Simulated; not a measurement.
# CaAlF5: a ladder of calculations

Cell of run 1: a Materials Project structure (computed, not necessarily an observed phase), atoms as given.

Space group C2/c (No. 15); a = 8.7299, b = 6.3067, c = 7.3196 Å, β = 114.91°.

```
site  Wyckoff  site symmetry       x       y       z
  Ca       4e              2  0.5000  0.9549  0.2500
  Al       4a             -1  0.0000  0.0000  0.5000
  F5       8f              1  0.2218  0.0176  0.6136
  F9       4e              2  0.5000  0.4406  0.7500
 F11       8f              1  0.4884  0.2165  0.0277
```

One atom of each set is listed; the run and its k-mesh use a cell of 14 atoms with edges of 5.38, 5.38, 7.32 Å.

All runs are DFT with the program (plane waves and PAW, scalar-relativistic unless spin–orbit coupling is named, Γ-centred meshes, Fermi–Dirac smearing where given) in this cell.

Run 1: PBE, atoms as given; 420 eV, 4×4×3 k-points, smearing 0.02 eV.
Run 2: r2SCAN, atoms as given; 500 eV, 4×4×3 k-points, smearing 0.02 eV.
Run 3: PBE, atoms as given; 300 eV, 4×4×3 k-points, smearing 0.02 eV; this cutoff lies below the one recommended for these PAW files.

| run | Ca V_zz (η) | F5 V_zz (η) | F9 V_zz (η) | F11 V_zz (η) |
| --- | --- | --- | --- | --- |
| 1 | -2.05 (0.78) | 8.28 (0.08) | 9.96 (0.54) | 6.61 (0.75) |
| 2 | -2.13 (0.79) | 7.94 (0.09) | 9.85 (0.54) | 6.46 (0.73) |
| 3 | ? | ? | ? | ? |

V_zz in 10²¹ V/m²; 4 of the 5 sets of like atoms are followed.

Task: Estimate the row of run 3.

Result: Ca: -1.98 (0.76); F5: 7.68 (0.09); F9: 9.26 (0.55); F11: 6.13 (0.77). It lies nearest to run 2, from whose tensors on these sites it differs by 0.59 at most (largest principal value of the difference, on F9). Taken one at a time, the cutoff moves the tensors on these sites by up to 0.71 (largest principal value of the change, on F9), the functional (r2SCAN with its higher cutoff) by 0.34 (F5).

In run 1 the atoms aren't at the calculated equilibrium (largest force 0.28 eV/Å).

Cost: 3 timed runs behind this (inputs of 14 atoms) took 7.7 to 19 s of wall time each, on one thread of Intel Xeon 6975P-C (Granite Rapids). Launch command: `dft run input.yaml --threads 1 --pin off --max-ram 2560MiB --backend cpu --events-out ev --progress --plain --runs-dir out`. The hosts were shared, and the program was a development build.
